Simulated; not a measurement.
Calculated electric field gradients for K2PtBr6

The cell is a structure deposited in the COD, its atoms then relaxed with PBE in this cell.

```
CELL_PARAMETERS angstrom
0.00000 5.17500 5.17500
5.17500 0.00000 5.17500
5.17500 5.17500 0.00000
ATOMIC_POSITIONS crystal
K 0.25000 0.25000 0.25000
K 0.75000 0.75000 0.75000
Pt 0.00000 0.00000 0.00000
Br 0.75905 0.24095 0.24095
Br 0.24095 0.75905 0.24095
Br 0.24095 0.75905 0.75905
Br 0.75905 0.24095 0.75905
Br 0.24095 0.24095 0.75905
Br 0.75905 0.75905 0.24095
```

Sites (sets of like atoms) are named by element and the number of their first atom in this list.

The numbers come from a DFT calculation (PBE, plane waves and PAW, scalar-relativistic, 420 eV cutoff, Γ-centred 5×5×5 k-points, Fermi–Dirac smearing 0.02 eV).

V_zz is the principal component of the electric field gradient with the largest magnitude, η = (V_xx − V_yy)/V_zz and C_Q = eQV_zz/h. Directions are in the Cartesian axes of the cell vectors above, for the atom listed; none is given where the gradient is under 0.02 or η is above 0.95.

| site | first atom | first shell | V_zz (10²¹ V/m²) | η | direction of V_zz (x, y, z) |
| --- | --- | --- | --- | --- | --- |
| K | 1 | 12 Br at 3.66 Å | 0.00 | – | – |
| Pt | 3 | 6 Br at 2.49 Å | 0.00 | – | – |
| Br | 4 | 1 Pt at 2.49 Å | 56.3 | 0.00 | 1.00 0.00 0.00 |

An axis of threefold or higher order runs through Br, so V_zz lies along it and η is zero. K and Pt sit on a cubic site, where every gradient vanishes.

Without spin–orbit coupling the gradients at and beside Pt can be off by some per cent, at some sites by more.

Cost: the run behind this (9 atoms in its input) needed 13 s (wall time) on one thread of AMD EPYC 9R45 (Zen 5). The command was `dft run input.yaml --threads 1 --pin off --max-ram 2560MiB --backend cpu --events-out ev --progress --plain --runs-dir out`. The host was shared, and the program was a development build.
